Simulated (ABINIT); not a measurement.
## SiC (Moissanite 3C): single point with LDA

The system is SiC (Moissanite 3C).

```
CELL_PARAMETERS angstrom
0.00000 2.17900 2.17900
2.17900 0.00000 2.17900
2.17900 2.17900 0.00000
ATOMIC_POSITIONS crystal
Si 0.00000 0.00000 0.00000
C 0.75000 0.75000 0.75000
```

```yaml
Program: ABINIT 10.8.3 (patched build)
Task: single point
Functional: LDA
Potentials_or_basis: JTH PAW LDA v2.0
Cutoff: 544 eV
k_mesh: 13 × 13 × 13
Occupations: fermi-dirac, width 0.05 eV
Spin: no spin polarisation
Fine-grid_cutoff: 1088.46 eV
```

```json
{"Pressure": "-4.7 GPa", "Band gap on the k mesh": "1.38 eV, indirect (least direct gap 4.57 eV)", "Valence electrons inside the program's atomic spheres": "Si 1.71; C 2.56"}
```

Levels at points of the mesh, in eV from the valence-band top:
| k point | band 1 | band 2 | band 3 | band 4 | band 5 | band 6 | band 7 | band 8 |
| --- | --- | --- | --- | --- | --- | --- | --- | --- |
| (0.00, 0.00, 0.00) | -15.35 | 0.00 | 0.00 | 0.00 | 6.23 | 7.16 | 7.16 | 7.16 |

Wall time 11 s on 1 thread of Arm Neoverse V1 (shared host), peak memory 0.11 GiB.

The gap isn't set beside the measured one, since this odd mesh misses points on the zone boundary.

Caveat: an odd mesh through Γ misses points on the zone boundary, where band edges often lie.
